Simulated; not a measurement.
Relativity in GaNi

```
Ga Ni
1.0
     2.87758    0.00000    0.00000
     0.00000    2.87758    0.00000
     0.00000    0.00000    2.87758
Ga Ni
1 1
Direct
  0.00000 0.00000 0.00000
  0.50000 0.50000 0.50000
```

Atom numbers follow the list: Ga1, Ni2.

Conventional cell: a = 2.878 Å, b = 2.878 Å, c = 2.878 Å, α = 90.00°, β = 90.00°, γ = 90.00°. Ga (atom 1) is surrounded by 8 Ni at 2.49 Å. Around Ni (atom 2) lie 8 Ga at 2.49 Å.

Structure from Materials Project entry mp-1941 (possibly hypothetical), not relaxed further.

Spin polarisation is left out, and whether a magnetic state lies lower isn't shown here.

One fixed cell is solved with PBE by full-potential LAPW under different relativistic treatments. Pressure is positive in compression.

Settings: a Γ-centred 14×14×14 k mesh, Fermi–Dirac smearing of 0.05 eV, basis error target 0.25 meV/atom, no spin polarisation.

| setting | P (GPa) |
| --- | --- |
| scalar-relativistic | 7.15 |
| non-relativistic | ? |
| with spin–orbit coupling | 7.16 |
| scalar-relativistic, point nuclei | 7.15 |
| scalar-relativistic, inner shells corrected to Dirac | 7.16 |

Q: Fill in "P (GPa)" for the row "non-relativistic".

A: 10.00.

Run times: 5 timed runs behind this (inputs of 2 atoms) took 16 s to 2.4 min of wall time each (median 18 s), on one thread of Arm Neoverse V1 (where recorded). Some hosts were shared, and the program was a development build.
